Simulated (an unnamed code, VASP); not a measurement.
# H4C in VASP and in the unnamed code

```
H C
1.0
    -2.47892    2.44174    2.47892
     2.47892   -2.44174    2.47892
     2.47892    2.44174   -2.47892
H C
4 1
Direct
  0.00000 0.00000 0.74631
  0.74631 0.00000 0.00000
  0.00000 0.74631 0.00000
  0.25369 0.25369 0.25369
  0.00000 0.00000 0.00000
```

Change from the starting cell: strain -0.0150 x Voigt [0, 1, 0, 0, 0, 0], atoms carried along.

Alike in both runs: task single point; functional PBE; dispersion D3(BJ); k mesh 6 × 6 × 6; occupations gaussian, width 0.05 eV; no spin polarisation.

|  | VASP | unnamed code |
| --- | --- | --- |
| version | VASP 6.6.1 | unnamed code |
| potentials or method | VASP PAW PBE potentials, release 64 (H, C) | scalar-relativistic, plane waves, PAW |
| plane-wave cutoff (eV) | 520 | 420 |
| valence electrons in the cell | 8 | 8 |

|  | VASP | unnamed code | unnamed code less VASP |
| --- | --- | --- | --- |
| gap on the k mesh at the Fermi level (eV) | 7.67 | 7.68 | +0.003 |
| least direct gap on the mesh (eV) | 7.67 | 7.68 | +0.003 |
| pressure (GPa) | 1.1 | 1.2 | +0.09 |
| largest component of the traceless stress (GPa) | 0.33 | 0.33 | +0.002 |
| rms of the force components (eV/Å) | 0.222 | 0.211 | -0.0106 |

Atom by atom the forces differ by 0.011 eV/Å (rms over components).

A k mesh can miss the band edges.

Cost of the runs:

- unnamed code: 1.6 s of wall time on 1 thread (processor not recorded), started by `dft run input.yaml --threads 1 --pin off --max-ram 1228MiB --backend cpu --events-out ev --progress --plain --runs-dir out`.

Each run was timed once on a host shared with other jobs, which can slow it. A run may also have computed things that aren't shown. The unnamed code was a development build. These times show the scale of the cost.
